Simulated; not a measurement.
# Bi: strong compression

How does Bi (A7 type) answer strong compression? Methods of the runs shown: PAW.

Method: DFT PBE, with the methods named in each step.

## 1. The structure to begin with

Symmetry: R-3m, No. 166, trigonal system. Conventional cell: a = 4.515 Å, b = 4.515 Å, c = 11.964 Å, α = 90.00°, β = 90.00°, γ = 120.00°. Around Bi (site symmetry 3m) lie 3 Bi at 3.04 Å.

Structure file:

```xyz
2
Lattice="2.2574 -1.3033 3.9881 0.0000 2.6066 3.9881 -2.2574 -1.3033 3.9881" Properties=species:S:1:pos:R:3 pbc="T T T"
Bi    0.0000    0.0000    2.7757
Bi    0.0000    0.0000   -2.7757
```

Whether this phase is the stable one at these pressures isn't tested.

Atoms are numbered in the order of the input: Bi1, Bi2.

## 2. Cell relaxed at zero pressure, PAW

File input.yaml:

```yaml
crystal:
  lattice:
    - [2.2574032211, -1.3033123574, 3.988079024]
    - [0.0, 2.6066247148, 3.988079024]
    - [-2.2574032211, -1.3033123574, 3.988079024]
  atoms:
    - { symbol: Bi, position: [0.232, 0.232, 0.232] }
    - { symbol: Bi, position: [-0.232, -0.232, -0.232] }
kpoints:
  mp_grid: { grid: [11, 11, 11] }
scf:
  occupations: { method: fermi_dirac, width: 0.05 }
hamiltonian:
  xc: pbe
  pseudopotentials: { kind: paw }
output:
  forces: true
  stress: true
relax:
  f_tol: 0.005
  max_steps: 40
  cell: {}
```

Launch:

```sh
$ dft run input.yaml --threads 1 --pin off --max-ram 2048MiB --backend cpu --events-out ev --progress --plain --runs-dir out
```

The runs that follow: Volume scaled by 1, PAW; Shape and atoms relaxed at 0.92 of the volume, PAW; Volume scaled by 0.92, PAW; Shape and atoms relaxed at 0.84 of the volume, PAW; Volume scaled by 0.84, PAW; Shape and atoms relaxed at 0.76 of the volume, PAW; Volume scaled by 0.76, PAW; Shape and atoms relaxed at 0.68 of the volume, PAW; Volume scaled by 0.68, PAW; Shape and atoms relaxed at 0.6 of the volume, PAW; Volume scaled by 0.6, PAW; Shape and atoms relaxed at 0.52 of the volume, PAW; Volume scaled by 0.52, PAW; Shape and atoms relaxed at 0.45 of the volume, PAW; Volume scaled by 0.45, PAW; Volume scaled by 0.45, PAW (core large).

What does the calculation give? Wanted: PAW pressure at 0.45 of the volume; PAW; fitted bulk modulus at zero pressure.

As calculated:

```
                                       quantity      value
             PAW pressure at 0.45 of the volume  152.5 GPa
PAW (core large) pressure at 0.45 of the volume  152.5 GPa
     fitted bulk modulus at zero pressure (PAW)   10.1 GPa
                        its pressure derivative       7.71
```

In words: At 0.45 of the starting volume PAW gives 153 GPa. A third-order Birch-Murnaghan curve fits the range only roughly (B₀ = 10.1 GPa, B′ = 7.71, misfit at most 2.94 GPa). A fit over so wide a range leans to the high pressures, so B₀ can be off by several per cent. No all-electron run checks these rows here, and frozen cores can fail under such compression. The ions are at rest, and the electrons smeared by 0.05 eV. Spin-orbit coupling is left out, though the cell holds Bi; in elements this heavy it can shift bands and gaps by tenths of an eV.

The cell is layered and no dispersion term is used, so the spacing and stiffness across the layers are uncertain.

**Sources of the measured values.**

The bulk lattice constants in the hexagonal setting are a = 4.546 ± 0.0005 Å and c = 11.862 ± 0.001 Å, from earlier X-ray diffraction on a single crystal at room temperature, quoted in [7]. Thermal expansion makes them larger than those of a static lattice, by roughly 0.3% in a and 0.5% in c. The two atoms of the primitive cell lie 5.54 Å apart along the trigonal axis at room temperature, a literature value quoted in [1]; this is not the shortest Bi–Bi distance.

An 80 nm epitaxial film on Si(111) gave a mean a of 4.545 Å (standard deviation 0.0096 Å) and a mean c of 11.870 Å (0.0015 Å) [7]. Another film on Si(111) gave c = 11.86 ± 0.01 Å [6]. Scanning tunnelling microscopy on a Bi(111) film shows bilayer steps of 4.0 Å [9], in keeping with c/3.

Shubnikov–de Haas oscillations of an undoped single crystal at 2 K have a frequency of 6.352 T for the T-point hole pocket, with the field along the trigonal axis [2]. The hole Fermi energy derived from them is 11.5 meV, and the hole concentration 2.93 × 10¹⁷ cm⁻³ [2]. The overlap between the L-point electron band and the T-point hole band is about 37 meV at 4.2 K, as quoted in [2].

Raman spectra of a bulk crystal show the Eg mode at 70 cm⁻¹ and the A1g mode at 97 cm⁻¹ [4]. Coherent phonons in a 16 nm polycrystalline film at room temperature give 2.93 THz for A1g [10], or about 98 cm⁻¹. At room temperature anharmonicity lowers this mode by a few cm⁻¹ from its harmonic frequency. Earlier powder values are 69.0 and 94.5 cm⁻¹, quoted in [5], and a 40 nm evaporated film gave 69 and 94 cm⁻¹ [3]; both A1g values are somewhat low against the usual 97–98 cm⁻¹.

The extreme-ultraviolet reflectivity of a (0001) crystal peaks 0.6 eV above the Fermi level, which is placed at a photon energy of 24 eV; a calculation ties this peak to the energy where the empty states are densest [1]. The next large peak lies 3.10 ± 0.01 eV higher and is assigned to the deeper 5d level [1]. Tabulated levels quoted there, relative to the Fermi level, are −24.4 ± 0.6 eV (5d5/2) and −26.5 ± 0.5 eV (5d3/2) [1]; their difference of 2.1 eV is too uncertain to test the splitting, which is usually put near 3 eV.

In photoemission, a 12-bilayer Bi(111) film on InAs(111)A has a surface resonance 2 eV below the Fermi level at normal emission [11].

The remaining values are doubtful guides to the bulk. Evaporated films of 5–20 nm have modes at 73 and 98 cm⁻¹, a rise ascribed to phonon confinement in small grains [3]. Strained films on Si(111) give 72.7–75.8 cm⁻¹ for Eg and 98.7–101.0 cm⁻¹ for A1g, taken as a sign of departure from the rhombohedral structure [5], though higher frequencies alone do not prove a change of symmetry. A 4 nm Bi(110) film on sapphire has a slightly compressed mean layer spacing of 3.24 Å [8].

Sources

[1] "Coherent energy exchange between carriers and phonons in Peierls-distorted bismuth unveiled by broadband XUV pulses" (2021, arXiv:2103.03137)
[2] "P-type doping of elemental bismuth with indium, gallium and tin: a novel doping mechanism in solids" (2014, arXiv:1409.4358)
[3] "Raman Signal Reveals the Rhombohedral Crystallographic Structure in Ultra-thin Layers of Bismuth Thermally Evaporated on Amorphous Substrate" (2021, arXiv:2103.09400)
[4] "Method of Mechanical Exfoliation of Bismuth with Micro-Trench Structures" (2023, arXiv:2311.01321)
[5] "The Crystalline Structure of Thin Bismuth Layers Grown on Silicon (111) Substrates" (2022, doi:10.3390/ma15144847)
[6] "Phase-Selective Epitaxy of Trigonal and Orthorhombic Bismuth Thin Films on Si (111)" (2023, doi:10.3390/nano13142143)
[7] "Structural properties of Bi thin film grown on Si (111) by quasi-van der Waals epitaxy" (2022, doi:10.1038/s41598-022-06472-5)
[8] "Controlling the growth of Bi(110) and Bi(111) films on an insulating substrate" (2016, arXiv:1611.04556)
[9] "Surface Landau levels and spin states in bismuth (111) ultrathin films" (2016, doi:10.1038/ncomms10814)
[10] "Ultrafast scattering dynamics of coherent phonons in Bi$_{1-x}$Sb$_{x}$ in the Weyl semimetal phase" (2021, arXiv:2102.02397)
[11] "Bi monocrystal formation on InAs(111)A and B substrates" (2018, arXiv:1807.00306)

Timing: 17 timed runs behind this (inputs of 2 atoms) needed 4.6 s to 2.8 min of wall time each (median 16 s), on one thread of Arm Neoverse V2. The hosts were shared with other jobs. The program was a development build.
